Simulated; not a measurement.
Here is a calculation.

File input.yaml:

```yaml
crystal:
  lattice:
    - [3.053, 0.0, 0.0]
    - [0.0, 3.053, 0.0]
    - [0.0, 0.0, 3.389]
  atoms:
    - { symbol: Ta, position: [0.501836, 0.508851, 0.484681] }
    - { symbol: Ru, position: [0.001017, -0.006649, -0.003592] }
hamiltonian:
  xc: pbesol
  pseudopotentials: { kind: paw }
kpoints:
  mp_grid: { grid: [9, 9, 8] }
scf:
  occupations: { method: fermi_dirac, width: 0.05 }
output:
  forces: true
  stress: true
  eigenvalues: true
```

Potentials or basis: built-in PAW.

Run with:

```console
$ dft run input.yaml --threads 2 --pin off --max-ram 5632MiB --backend cpu --events-out ev --progress --plain --runs-dir out
```

Q: What does it give for the band gap on the k mesh?

A: None (metal or under the smearing width).

Q: What does it give for the largest force?

A: 0.301 eV/Å.

Stress tensor (GPa, compression positive):
```
-4.98  0.01  0.00
 0.01 -5.14 -0.03
 0.00 -0.03 -4.21
```

Caveat: the PAW data sets come from PBE, with cores solved anew for the run's functional, which leaves a small shift of forces and pressure. Spin-orbit coupling is left out, which matters for the levels of Ta.
